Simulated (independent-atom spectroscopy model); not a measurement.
# Microprobe k-ratios of K₂Ag₄S₃

Material: K₂Ag₄S₃, density 4.876 g/cm³ (from a DFT-relaxed cell). Simulated microprobe data: single-scattering Monte Carlo (8000 tracks, Dirac elastic cross sections, Joy-Luo stopping), k-ratios against notional pure-element standards, absorption on the way out, no fluorescence or Coster-Kronig feeding. H to Be give no line.

Beam 20 keV at normal incidence, take-off angle 40°.

| line | mass share (%) | k-ratio | k / mass fraction | escaping fraction | mean depth (nm) |
| --- | --- | --- | --- | --- | --- |
| K Kα | 12.9 | 0.127 | 0.98 | 0.83 | 540 |
| Ag Lα | 71.2 | 0.648 | 0.91 | 0.79 | 540 |
| S Kα | 15.9 | 0.148 | 0.93 | 0.73 | 560 |

Run: 0.63 s of CPU time on 1 thread of Intel(R) Xeon(R) Processor @ 2.60GHz (shared host), peak memory 0.87 GiB. The time includes the standards where they had not yet been cached.
